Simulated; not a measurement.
# Cold compression of ScAu2

```
Sc Au
1.0
    -1.77209    1.77209    4.38851
     1.77209   -1.77209    4.38851
     1.77209    1.77209   -4.38851
Sc Au
1 2
Direct
  0.00000 0.00000 0.00000
  0.66311 0.66311 0.00000
  0.33689 0.33689 0.00000
```

The base volume is that of a database entry, so it needn't be at zero pressure; the structure needn't be the stable phase, at rest or compressed.

Its volume is scaled at fixed shape and fractional positions.

Computed with an electronic-structure code; functional PBE, scalar-relativistic. Settings: a Γ-centred 14×14×14 k mesh, Fermi–Dirac smearing of 0.05 eV, no spin polarisation. Methods: LAPW: all electrons, basis error target 1 meV/atom; PAW: frozen-core files, cutoff 420 eV; norm-conserving: pseudopotentials, cutoff 1061 eV.

Energies are extrapolated to zero smearing and count from the unscaled cell; pressure is positive in compression; gaps take the mesh and a band path. No temperature or zero-point motion is included.

Spin–orbit coupling is left out, which matters for the heavy atoms. The structure type is held throughout; the real material can change phase at far lower pressure.

| V/V0 | V (Å³/atom) | P LAPW (GPa) | ΔE LAPW (eV/atom) | P PAW − LAPW (GPa) | ΔE PAW − LAPW (meV/atom) |
| --- | --- | --- | --- | --- | --- |
| 1.00 | 18.38 | 2.30 | 0.000 | 0.00 | 0.0 |
| 0.80 | 14.70 | 53.2 | ? | 0.02 | 0.3 |
| 0.50 | 9.19 | 478.6 | 7.272 | -0.22 | 0.0 |
| 0.40 | 7.35 | 1022 | ? | -1.35 | -7.1 |

Problem. Give the missing entry: row "0.40", column "ΔE LAPW (eV/atom)".

Solution. 15.443.

Problem. What belongs in the row "0.80", column "ΔE LAPW (eV/atom)"?

Solution. 0.522.

Problem. At the smallest volume, how far does norm-conserving lie from LAPW in pressure and in the largest force component?

Solution. norm-conserving: -0.81 GPa, 0.063 eV/Å, on a LAPW pressure of 1022 GPa.

Problem. How do the Löwdin populations by LAPW change from the unscaled cell to the last row?

Solution. Sc 3s 1.98 → 1.90, Sc 4s 0.86 → 0.65, Sc 3p 6.00 → 5.94, Sc 3d 2.00 → 3.86, Au 5s 1.98 → 1.90, Au 6s 1.21 → 0.94, Au 5d 9.63 → 9.35 electrons an atom. These are projections on the shells that the free atoms fill; 0.53 e a cell lies outside them at the start and 0.35 e at the end.

Time and hardware: 9 timed runs behind this (inputs of 3 atoms) needed 6.6 s to 4.1 min of wall time each (median 28 s), on one thread of Intel Xeon 6975P-C (Granite Rapids). Launch command: `dft run input.yaml --threads 1 --pin off --max-ram 3072MiB --backend cpu --events-out ev --progress --plain --runs-dir out`. The hosts were shared with other jobs. The program was a development build.
